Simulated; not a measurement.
CoPd:

```
Pd Co
1.0
     1.34593    0.77707    4.29392
    -1.34593    0.77707    4.29392
     0.00000   -1.55415    4.29392
Pd Co
1 1
Cartesian
  0.0000 0.0000 6.4409
  0.0000 0.0000 0.0000
```

The cell comes from a database or a generator and needn't be the stable form of this composition.

```yaml
Program: an electronic-structure code
Task: relaxation of cell and atoms
Functional: PBEsol
Dispersion: D3(BJ)
Potentials_or_basis: built-in PAW
Cutoff: "420 eV (not typed: the program's choice for these potentials)"
k_mesh: 11 × 11 × 11
Occupations: fermi-dirac, width 0.05 eV
Spin: collinear spin, ferromagnetic start
Starting_moments: "[0.0, 2.0] μB"
```

At the start: volume 13.47 Å³/atom.

Question: How do energy, volume and symmetry change on relaxing?

Answer: It ends after 6 steps and the volume is 12.40 Å³/atom (-8.0 %); space group R-3m (No. 166, to 0.05 Å); moment 2.16 μB per cell.

Step by step:
```csv
step,energy change (eV),largest force (eV/Å),volume (Å³)
1,0.0000,0.0000,26.95
2,-0.1117,0.0000,24.39
3,-0.1167,0.0000,24.87
4,-0.1170,0.0000,24.80
5,-0.1170,0.0000,24.80
6,-0.1156,0.0000,24.80
```

Final structure:
```xyz
2
Lattice="1.3068 0.7545 4.1917 -1.3068 0.7545 4.1917 0.0000 -1.5090 4.1917" Properties=species:S:1:pos:R:3 pbc="T T T"
Pd    0.0000    0.0000    6.2876
Co    0.0000    0.0000    0.0000
```

Caveat: the plane-wave basis is chosen anew once the cell has moved, so the energies of steps on either side of that aren't comparable; pairwise dispersion overbinds metals, which lowers pressure and volume; the PAW data sets come from PBE, with cores solved anew for the run's functional, which leaves a small shift of forces and pressure.

Timing: the PBEsol+D3(BJ) cell relaxation behind this (2 atoms in its input) needed 46 s (wall time) on 2 threads of Arm Neoverse V2, with a peak memory of 0.43 GiB. The command was `dft run input.yaml --threads 2 --pin off --max-ram 5632MiB --backend cpu --events-out ev --progress --plain --runs-dir out`. The host was shared, so the time is rough. The program was a development build.
